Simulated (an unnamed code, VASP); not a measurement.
CdTe: VASP beside the unnamed code

Contents of INCAR:

```
PREC = Accurate ; ENCUT = 600
EDIFF = 1E-7 ; ISMEAR = 0
SIGMA = 0.05 ; LREAL = F
LASPH = T ; NELM = 100
ALGO = Fast ; ISIF = 4
LWAVE = F ; LCHARG = F
GGA = PS ; IBRION = 2
NSW = 60 ; EDIFFG = -0.01
```

File KPOINTS:

```
Automatic mesh
0
Gamma
  8 8 4
```

POSCAR

```
CdTe
1.0
    4.2958256083      0.0000000000      0.0000000000
   -2.1479128041      3.7202941070      0.0000000000
    0.0000000000      0.0000000000     10.0114465798
Cd Te
3 3
Direct
    0.0000000000      0.3924333782      0.6666666667
    0.6075666218      0.6075666218      0.0000000000
    0.3924333782      0.0000000000      0.3333333333
    0.0000000000      0.4354180944      0.1666666667
    0.5645819056      0.5645819056      0.5000000000
    0.4354180944      0.0000000000      0.8333333333
```

Input for the unnamed code:

```yaml
crystal:
  lattice:
    - [4.2958256083, 0.0, 0.0]
    - [-2.1479128041, 3.720294107, 0.0]
    - [0.0, 0.0, 10.0114465798]
  atoms:
    - { symbol: Cd, position: [0.0, 0.3924333782, 0.6666666667] }
    - { symbol: Cd, position: [0.6075666218, 0.6075666218, 0.0] }
    - { symbol: Cd, position: [0.3924333782, 0.0, 0.3333333333] }
    - { symbol: Te, position: [0.0, 0.4354180944, 0.1666666667] }
    - { symbol: Te, position: [0.5645819056, 0.5645819056, 0.5] }
    - { symbol: Te, position: [0.4354180944, 0.0, 0.8333333333] }
basis:
  ecutwfc: 420
  ecutrho_ratio: 4
kpoints:
  mp_grid: { grid: [8, 8, 4] }
hamiltonian:
  xc: pbesol
scf:
  occupations: { method: gaussian, width: 0.05 }
output:
  forces: true
  stress: true
  eigenvalues: true
relax:
  f_tol: 0.01
  max_steps: 40
  cell: { stress_tol: 0.1, fix: [volume] }
```

Alike in both runs: task relaxation of shape and atoms at fixed volume; functional PBEsol; k mesh 8 × 8 × 4; occupations gaussian, width 0.05 eV; no spin polarisation.

|  | VASP | unnamed code |
| --- | --- | --- |
| version | VASP 6.6.1 | unnamed code |
| potentials or method | VASP PAW PBE potentials, release 64 (Cd, Te) | scalar-relativistic, plane waves, PAW |
| plane-wave cutoff (eV) | 600 | 420 |
| valence electrons in the cell | 54 | 108 |

```tsv
	VASP	unnamed code	unnamed code less VASP
gap on the k mesh at the Fermi level, each at its own relaxed structure (eV)	none	none	-
relaxed volume (Å³/atom)	26.67	26.67	0.000
relaxed cell length with the largest relative difference (Å)	10.192	10.188	-0.0045
energy change over the relaxation (meV/atom)	-9	-7	+1.6
```

A gap of «none» marks a metal or a gap that the smearing closes. The two sets of potentials don't hold the same shells in valence.

Caveats: the PAW data sets were made with another functional, which shifts forces and pressure a little (VASP). The runs have no spin-orbit coupling, so splittings on Te are missing.

How long it took:

|  | VASP | unnamed code |
| --- | --- | --- |
| wall time | not given | 50 s |
| run on | 1 core | 4 threads |
| processor | Intel Xeon 6975P-C (Granite Rapids) | Arm Neoverse V2 |
| launch command | `mpirun -np 1 vasp_std > vasp.out` | `dft run input.yaml --threads 4 --pin off --max-ram 10240MiB --backend cpu --events-out ev --progress --plain --runs-dir out` |

Each time is that of a single run on a host shared with other jobs, which can slow it. The unnamed code's time covers its whole relaxation, of 6 steps. The unnamed code was a development build. These times show the scale of the cost.
